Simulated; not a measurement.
The calculation used DFT PBE, scalar-relativistic, plane waves, PAW. Settings: cutoff 420 eV, Γ-centred meshes spaced at most about 0.3 Å⁻¹, and about 0.25 Å⁻¹ or finer for metals (2π included), Gaussian smearing. No spin polarisation.

All energies are static (0 K, no zero-point motion).

Problem. Which of these relaxed structures of Ti2C is the lowest in energy?
1.

```
CELL_PARAMETERS angstrom
1.54190 0.89022 4.82753
-1.54190 0.89022 4.82753
0.00000 -1.78044 4.82753
ATOMIC_POSITIONS crystal
Ti 0.74530 0.74530 0.74530
Ti 0.25470 0.25470 0.25470
C 0.00000 0.00000 0.00000
```

2.

```
CELL_PARAMETERS angstrom
3.31361 0.00000 0.00000
0.00000 3.31361 0.00000
0.00000 0.00000 6.34459
ATOMIC_POSITIONS crystal
Ti 0.00000 0.00000 0.00000
Ti 0.50000 0.50000 0.00000
Ti 0.00000 0.50000 0.36778
Ti 0.50000 0.00000 0.63223
C 0.00000 0.50000 0.73028
C 0.50000 0.00000 0.26972
```

3.

```
CELL_PARAMETERS angstrom
3.06413 0.00000 0.00000
-1.53206 2.65361 0.00000
0.00000 0.00000 4.92869
ATOMIC_POSITIONS crystal
Ti 0.66667 0.33333 0.76482
Ti 0.33333 0.66667 0.23518
C 0.00000 0.00000 0.00000
```

Solution. 1. The next of these, cell 3, lies 41 meV/atom higher. Forms: cell 1 anti-cadmium chloride type, R-3m; cell 3 anti-cadmium iodide type, P-3m1; cell 2 P4/nmm. Counting C atoms around Ti (those within 1.25 times the shortest such distance or 1.15 times the sum of covalent radii; a slash parts the counts of unlike sites): cell 1 has Ti 3; cell 3 has Ti 3; cell 2 has Ti 4/5. Origin: cell 1, reached from a Materials Project cell, among other starts; cell 2 and cell 3, invented. The lowest form computed isn't among them: it has space group Fd-3m (No. 227), 13.4 Å³/atom, is reached from a Materials Project cell and lies 12 meV/atom below the best shown.

Cells relaxed within their symmetry can be saddle points. Some types were kept out of the candidates beforehand, so the set may lack a known form.
